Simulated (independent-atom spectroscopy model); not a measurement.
Photoelectron survey of Zr₂Ag

Material: Zr₂Ag, density 7.621 g/cm³ (from a cell in the Crystallography Open Database). Peak areas are calculated for a homogeneous solid (computed cross sections, dipole angular factors, TPP-2M paths, tabulated binding energies of the elements, no chemical shifts). The TPP-2M gap parameter is set to 0, which shortens the paths if the solid is an insulator. Listed are full shells bound by more than 14 eV, with kinetic energy above 150 eV and area above 1 % of the strongest (a doublet is listed only if both partners pass the cuts on binding and kinetic energy, and then whole if its stronger partner passes 1 %); Auger lines and the 2s levels of N, O and F are left out, and shallow levels are bands in real solids.

Input settings:

```yaml
task: "xps"
elements: ["Zr", "Ag"]
counts: [2, 1]
density: 7.621   # g/cm^3
photon_energy: 1253.6   # eV
source_analyser_angle: 90   # deg
valence_electrons: 19
tpp_gap_parameter: 0.0   # eV
```

Conditions: photon energy 1253.6 eV, 90° between source and analyser.

```
binding energy (eV)  assignment  relative intensity
               27.1    Zr 4p3/2                15.8
               28.5    Zr 4p1/2                 8.1
               50.6       Zr 4s                 8.4
               58.3    Ag 4p3/2                15.1
               63.7    Ag 4p1/2                 7.6
               97.0       Ag 4s                 7.1
              178.8    Zr 3d5/2                93.2
              181.1    Zr 3d3/2                64.1
              329.8    Zr 3p3/2                93.8
              343.5    Zr 3p1/2                46.9
              368.3    Ag 3d5/2               100.0
              374.0    Ag 3d3/2                68.5
              430.3       Zr 3s                36.2
              573.0    Ag 3p3/2                56.6
              603.8    Ag 3p1/2                26.7
              719.0       Ag 3s                18.3
```

Q: How do the shares of the listed intensity compare with the atomic fractions?

A: Zr: 55.0 % of the intensity, 66.7 % of the atoms; Ag: 45.0 % of the intensity, 33.3 % of the atoms. Subshell cross sections and mean free paths differ from peak to peak.
